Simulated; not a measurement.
# Notes on LaSb2Au

```
CELL_PARAMETERS angstrom
4.48492 0.00000 0.00000
0.00000 4.48492 0.00000
0.00000 0.00000 10.54705
ATOMIC_POSITIONS crystal
Au 0.75000 0.25000 0.00000
Au 0.25000 0.75000 0.00000
Sb 0.25000 0.25000 0.16940
Sb 0.75000 0.75000 0.83060
La 0.25000 0.25000 0.75315
La 0.75000 0.75000 0.24685
Sb 0.75000 0.25000 0.50000
Sb 0.25000 0.75000 0.50000
```

Single point with PBE, no spin polarisation. Cutoff 420 eV, PAW datasets, 8×8×4 Γ-centred k mesh, fermi-dirac filling (width 0.1 eV).

- Electronic structure: It is a metal, with about 1.9 states/eV a cell as the mean within 0.25 eV of the Fermi level, mostly Sb p (56 %) and La d (18 %).
- Stress: The pressure is 0.6 GPa (compression positive), so with the atoms held at these fractions the cell would first expand.
- Forces: The largest is on La5 (and as large on other atoms): 0.34 eV/Å, components (0.00, 0.00, -0.34). It makes 104° with the line to a nearest neighbour, Sb4 at 3.27 Å.
- Contacts: Au–Sb at 2.87 Å: least valence density 0.32 e/Å³ and ELF 0.35 there. Au–Au at 3.17 Å: least valence density 0.19 e/Å³ and ELF 0.17 there. Sb–Sb at 3.17 Å: least valence density 0.22 e/Å³ and ELF 0.46 there. Both are smooth PAW fields, read partly inside the augmentation spheres.

Origin: a database entry at a rescaled volume. Caveats: f levels without a U or exact exchange are poorly placed.

Run time: the run behind this (8 atoms in its input) took 1.8 min (wall time) on one thread (processor not recorded). The program was a development build.
